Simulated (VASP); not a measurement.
In2Au:

```
CELL_PARAMETERS angstrom
0.00000 3.25100 3.25100
3.25100 0.00000 3.25100
3.25100 3.25100 0.00000
ATOMIC_POSITIONS crystal
Au 0.00000 0.00000 0.00000
In 0.75000 0.75000 0.75000
In 0.25000 0.25000 0.25000
```

- Program: VASP 6.6.1
- Task: relaxation of cell and atoms
- Functional: RPBE
- Dispersion: D4
- Potentials or basis: VASP PAW PBE potentials, release 64 (Au, In_d)
- Cutoff: 600 eV
- k mesh: 7 × 7 × 7
- Occupations: fermi-dirac, width 0.05 eV
- Spin: no spin polarisation

At the start: pressure 2.9 GPa; volume 22.91 Å³/atom.

Question: Where does the relaxation end?

Answer: Over 3 steps the energy falls by 9.6 meV/atom and the volume is 24.01 Å³/atom (+4.8 %); space group Fm-3m (No. 225, to 0.05 Å).

The path:
```
step  energy change (eV)  largest force (eV/Å)  pressure (GPa)  volume (Å³)
   1              0.0000                0.0000            2.92        68.72
   2             -0.0268                0.0000           -0.65        72.96
   3             -0.0288                0.0000            0.00        72.04
```

Final structure:
```yaml
crystal:
  lattice:
    - [0.00000, 3.30250, 3.30250]
    - [3.30250, 0.00000, 3.30250]
    - [3.30250, 3.30250, 0.00000]
  atoms:
    - { symbol: Au, position: [0.00000, 0.00000, 0.00000] }
    - { symbol: In, position: [0.75000, 0.75000, 0.75000] }
    - { symbol: In, position: [0.25000, 0.25000, 0.25000] }
```

Caveat: the PAW data sets were made with another functional, which shifts forces and pressure a little; pairwise dispersion overbinds metals, which lowers pressure and volume.

Timing: the RPBE+D4 cell relaxation behind this (3 atoms in its input) needed 3.1 min of wall time on one MPI rank of AMD EPYC 7R43 (Zen 3). Launch command: `mpirun -np 1 vasp_std > vasp.out`. The host was shared with other jobs, which can slow a run.
